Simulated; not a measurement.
# ZrRu: do energies and stresses tell the same story?

These are results of DFT PBE, scalar-relativistic, plane waves, PAW, not measurements.

Settings: cutoff 420 eV, Γ-centred mesh 14×14×14 on the computed 2-atom cell, Gaussian smearing of 0.10 eV; no spin polarisation.

Relaxed cell: Pm-3m, a = 3.270 Å, b = 3.270 Å, c = 3.270 Å, α = 90.00°, β = 90.00°, γ = 90.00°, 2 atoms in the primitive cell. Whether it is the stable form of this composition wasn't checked.

Energies at zero smearing and pressures from the stress tensor, at volumes with shape and atoms relaxed:
```tsv
V (Å³/atom)	E − E(first) (meV/atom)	P (GPa)
15.387	0.00	30.30
15.911	-83.24	20.86
16.436	-137.94	12.80
16.960	-168.21	5.90
17.485	-177.59	-0.01
18.009	-169.06	-5.08
18.534	-145.16	-9.42
19.233	-93.16	-14.24
```

Check P = −dE/dV between neighbouring volumes, and get the bulk modulus from the pressures alone.

With 1 eV/Å³ = 160.2 GPa:
| middle V (Å³/atom) | −ΔE/ΔV (GPa) | mean P (GPa) |
| --- | --- | --- |
| 15.649 | 25.426 | 25.578 |
| 16.174 | 16.706 | 16.827 |
| 16.698 | 9.245 | 9.350 |
| 17.223 | 2.866 | 2.948 |
| 17.747 | -2.605 | -2.541 |
| 18.272 | -7.301 | -7.246 |
| 18.884 | -11.912 | -11.830 |

The two differ by 0.15 GPa at most. The mean of two end pressures misses the average over a step by about ΔV² P″/12, up to 0.12 GPa here; with that taken off 0.03 GPa remains. The stress is the derivative of the free energy, not of the energy at zero smearing, and with free energies 0.00 GPa remains. Around V = 17.485 Å³/atom, the two neighbours give B = −V ΔP/ΔV = 17.485 × 10.98 / 1.049 = 183.0 GPa, against B0 = 182.0 GPa from the Birch–Murnaghan fit of the energies.

Wall times with 2 atoms in the input, where recorded: PBE single point (8 runs), 3.3 to 20 s each; PBE cell relaxation, 22 s. They ran on one thread of Arm Neoverse V1. Launch command: `dft run input.yaml --threads 1 --pin off --max-ram 2560MiB --backend cpu --events-out ev --progress --plain --runs-dir out`. The times give a sense of scale, and aren't a controlled comparison. The hosts were shared with other jobs. The program was a development build.
